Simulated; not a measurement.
# CaGe$_{2}$: enthalpy against pressure

CaGe$_{2}$, R-3m, a = 3.950 Å, c = 15.587 Å. The structure is a Materials Project entry; whether it is the stable form wasn't checked. The program: PBEsol, PAW, 420 eV, Γ-centred 12×12×12 mesh on 3 atoms, Gaussian smearing 0.10 eV; no spin polarisation. Cell and atoms are relaxed at each pressure, and no other structure is tried, so the rows at high pressure may lie past a change of phase. y is the enthalpy over the state at zero pressure; there V0 = 23.396 Å³/atom. The pressures are the targets, met within 0.04 GPa.

| P (GPa) | y (eV/atom) |
| --- | --- |
| -3.0 | -0.4512 |
| 0.0 | 0.0000 |
| 3.0 | 0.4272 |
| 8.0 | 1.0998 |
| 15.0 | ? |
| 30.0 | 3.7001 |
| 60.0 | 6.7111 |

Q: Fit y = c1 P + c2 P² + c3 P³ to the other rows, say what c1 and c2 mean, and predict the missing value.

A: Least squares on the rows shown. y = 0.14495 P − 0.00089132 P² + 5.6612×10⁻⁶ P³. Since dH/dP = V, c1 is V0: 0.14495 eV/GPa × 160.2 = 23.221 Å³ against 23.396; c2 = −V0/(2B0) gives B0 = 81 GPa, where a Birch–Murnaghan fit to the volumes of the same runs (not shown) gives 56 GPa: a cubic over this range folds the higher terms into c2. Above P = −c2/(3 c3) = 52 GPa the cubic's slope, the volume, would rise with pressure, so the form fails there. At P = 15.0 the fit asked for gives 1.9928 eV/atom. The run gave 1.9798 eV/atom, so the fit is 0.0130 eV/atom too high, 0.18 % of the span of the series, against an rms of 0.0045 eV/atom on the fitted rows. With a term in P⁴ added, a fit to the same known rows predicts 1.9741 eV/atom, a smaller miss on the other side. Also, this row ran on the mesh 15×15×15, its neighbour on 12×12×12, which can shift it a little.

The mesh isn't the same in all rows (12×12×12, 15×15×15).

Timing: 7 of the runs behind this (inputs of 3 atoms) took 34 to 73 s of wall time each (median 55 s), on one thread (processor not recorded). Among them: PBEsol cell relaxation, 58 s. The program was a development build.
